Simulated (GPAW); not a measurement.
Set up this calculation in GPAW 26.7.0, as an ASE script.

```
Task                : single point
Functional          : PBEsol
Potentials or basis : PAW data sets generated in the run's folder for this functional
Cutoff              : 600 eV
Basis               : pw
k mesh              : 8 × 8 × 8
Occupations         : fermi-dirac, width 0.05 eV
Spin                : collinear spin, ferromagnetic start
Starting moments    : [2.0, 2.0, 2.0, 1.0] μB
Ranks               : 4
Maxiter             : 150
```

TiCo3:

```
Co Ti
1.0
     3.57100    0.00000    0.00000
     0.00000    3.57100    0.00000
     0.00000    0.00000    3.57100
Co Ti
3 1
Direct
  0.49342 0.50418 0.99762
  0.50456 0.99493 0.50257
  0.98647 0.50451 0.50420
  0.99035 0.00926 0.98876
```

The cell isn't the ideal one: atoms moved at random, drawn with an rms of 0.05 Å.

These files were run (other wordings do the same):

run.py

```python
from ase import Atoms
from ase.dft.bandgap import bandgap
from ase.io import write
from ase.units import GPa
from ase.parallel import parprint
from gpaw import GPAW, PW, setup_paths

setup_paths.insert(0, '.')

atoms = Atoms(['Co', 'Co', 'Co', 'Ti'],
              cell=[[3.571, 0.0, 0.0],
                    [0.0, 3.571, 0.0],
                    [0.0, 0.0, 3.571]],
              scaled_positions=[[0.493418, 0.504176, -0.002378],
                                [0.504561, -0.005065, 0.502566],
                                [-0.013529, 0.504512, 0.504203],
                                [-0.009654, 0.009258, -0.01124]],
              pbc=True)
atoms.set_initial_magnetic_moments([2.0, 2.0, 2.0, 1.0])

calc = GPAW(mode=PW(600),
            xc='PBEsol',
            kpts={'size': (8, 8, 8), 'gamma': True},
            occupations={'name': 'fermi-dirac', 'width': 0.05},
            nbands=39,
            convergence={'density': 1e-05, 'energy': 1e-05},
            maxiter=150,
            txt='gpaw.txt')
atoms.calc = calc
energy = atoms.get_potential_energy()
forces = atoms.get_forces()
stress = atoms.get_stress()
calc.write('gs.gpw')
write('result.traj', atoms)
parprint(f'Energy: {energy:.6f} eV')
parprint('Forces (eV/A):')
parprint(forces.round(4))
parprint('Stress (GPa):', (stress / GPa).round(3))
parprint('Moments:', calc.get_magnetic_moments().round(3))
parprint('Fermi level:', round(calc.get_fermi_level(), 4), 'eV')
parprint(f'Gap: {bandgap(calc)[0]:.4f} eV, direct: {bandgap(calc, direct=True)[0]:.4f} eV')
```

Potentials or basis: PAW data sets generated in the run's folder for this functional, pw.

Command:

```sh
$ gpaw-setup -f PBEsol Co Ti
$ OMP_NUM_THREADS=1 mpirun -n 4 gpaw python run.py
```

Results of the run:

The pressure is -3.3 GPa and the largest force is 0.615 eV/Å. The band gap on the k mesh is none (metal or under the smearing width), the net moment is 2.48 μB per cell and the site moments are Co +0.99; Ti -0.29 μB.

It took 3.5 min on 4 MPI ranks on Intel(R) Xeon(R) 6975P-C (Granite Rapids) (shared host), peak memory 0.33 GiB a rank.
